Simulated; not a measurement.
All numbers below come from an electronic-structure code, DFT PBE, scalar-relativistic, plane waves, PAW. Settings: cutoff 420 eV, Γ-centred meshes spaced at most about 0.3 Å⁻¹, and about 0.25 Å⁻¹ or finer for metals (2π included), Gaussian smearing. No spin polarisation.

Each guess is relaxed in cell and atoms at zero pressure, on a coarse mesh first where it starts far from rest and then on a converged one. The steps can't lower the symmetry of the start, but it can rise. Energies are static (0 K, no zero-point motion).

This guess for SnO2 isn't its lowest structure:

```
Sn O
1.0
     4.28400    0.00000    0.00000
     0.00000    4.28400    0.00000
     0.00000    0.00000    8.56800
Sn O
2 4
Direct
  0.00000 0.00000 0.00000
  0.00000 0.00000 0.50000
  0.50000 0.00000 0.00000
  0.00000 0.50000 0.50000
  0.00000 0.00000 0.25000
  0.00000 0.00000 0.75000
```

Question: What does it relax into?

Answer: P4_2/mmc at 26.2 Å³/atom → P4_2/mmc at 20.4 Å³/atom. Conventional cell: a = 3.952 Å, c = 7.833 Å. Sn is surrounded by 4 O at 1.96–1.98 Å; O on a site of symmetry mmm is surrounded by 2 Sn at 1.98 Å; O on a site of symmetry -4m2 has 2 Sn at 1.96 Å.

Space group P4_2/mmc (No. 131). a = 3.952 Å, b = 3.952 Å, c = 7.833 Å, α = 90.00°, β = 90.00°, γ = 90.00°
```csv
atom,site,symmetry,x,y,z
Sn,2a,mmm.,0.0000,0.0000,0.0000
O,2d,mmm.,0.5000,0.0000,0.0000
O,2e,-4m2,0.0000,0.0000,0.2500
```

Question: Compare it with the lowest SnO2 structure at this level.

Answer: It lies 0.90 eV/atom above the lowest of the 10 forms computed, a structure that the Crystallography Open Database (COD) lists, of the rutile type. Space group P4_2/mnm (No. 136), tetragonal, a = 4.827 Å, c = 3.238 Å. Sn has 6 O at 2.09 Å; O is surrounded by 3 Sn at 2.09 Å. That form has 12.6 Å³/atom and a gap of 0.68 eV on its mesh; the guess's end has none. Counting O atoms around Sn (those within 1.25 times the shortest such distance or 1.15 times the sum of covalent radii), the guess's end has Sn 4 and the lowest form has Sn 6.

Kohn–Sham gaps at this level usually fall short of measured ones. The zero gap of P4_2/mmc may come from the functional, which often closes small gaps. Some candidate types were left out of the draw beforehand, so a known form may be missing.
